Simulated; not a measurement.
# Relaxing PIr$_{2}$

Method: DFT PBE, scalar-relativistic, plane waves, PAW. (420 eV cutoff, 10×10×6 k-mesh, Gaussian smearing of 0.10 eV, no spin polarisation)

What was changed: biaxial strain in the a-b plane, c and atoms relaxed: +4.5 %.

Spin–orbit coupling is left out, which can shift energies with elements as heavy as these.

Input:

```yaml
crystal:
  lattice:
    - [2.9186405648, 2.9186405648, 0.0]
    - [-2.9186405648, 2.9186405648, 0.0]
    - [0.0, 0.0, 5.4350952527]
  atoms:
    - { symbol: P, position: [0.0, 0.0, 0.0] }
    - { symbol: P, position: [0.5, 0.5, 0.5] }
    - { symbol: Ir, position: [0.0, 0.5, 0.75] }
    - { symbol: Ir, position: [0.5, 0.0, 0.75] }
    - { symbol: Ir, position: [0.5, 0.0, 0.25] }
    - { symbol: Ir, position: [0.0, 0.5, 0.25] }
basis:
  ecutwfc: 420
kpoints:
  mp_grid: { grid: [10, 10, 6] }
hamiltonian:
  xc: pbe
scf:
  occupations: { method: gaussian, width: 0.1 }
output:
  forces: true
  stress: true
  eigenvalues: true
relax:
  adjacent_minimum: "off"
  f_tol: 0.008
  max_steps: 40
  cell: { stress_tol: 0.05, fix: [a, b, gamma] }
```

F is the free energy. Steps run on the plane waves of an earlier cell, but the last one, and at times one on the way, on a freshly chosen basis, so a repeated geometry can differ a little in energy. The held parts of the cell keep their stress, so P needn't end at zero.

Steps:

| step | F − F(1) (eV) | largest force component (eV/Å) | V (Å³/atom) | P (GPa) |
| --- | --- | --- | --- | --- |
| 1 | 0.0000 | 0.000 | 15.433 | -12.82 |
| 2 | 0.0061 | 0.000 | 15.785 | -17.97 |
| 3 | -0.0176 | 0.000 | 15.603 | -15.45 |
| 4 | -0.0177 | 0.000 | 15.595 | -15.33 |
| 5 | -0.0180 | 0.000 | 15.595 | -15.33 |

Relaxed structure:

```xyz
6
Lattice="2.9186 2.9186 0.0000 -2.9186 2.9186 0.0000 0.0000 0.0000 5.4923" Properties=species:S:1:pos:R:3 pbc="T T T"
P     0.0000    0.0000    0.0000
P     0.0000    2.9186    2.7461
Ir   -1.4593    1.4593    4.1192
Ir    1.4593    1.4593    4.1192
Ir    1.4593    1.4593    1.3731
Ir   -1.4593    1.4593    1.3731
```

The structure is tetragonal, space group I4/mmm (No. 139). The conventional cell has a = 4.128 Å, b = 4.128 Å, c = 5.492 Å, α = 90.00°, β = 90.00°, γ = 90.00°. Around P (site symmetry 4/mmm) lie 8 Ir at 2.48 Å. Ir (site symmetry -4m2) has 4 P at 2.48 Å and 2 Ir at 2.75 Å as nearest neighbours.

The run converged. The run took roughly 2.1 core-minutes.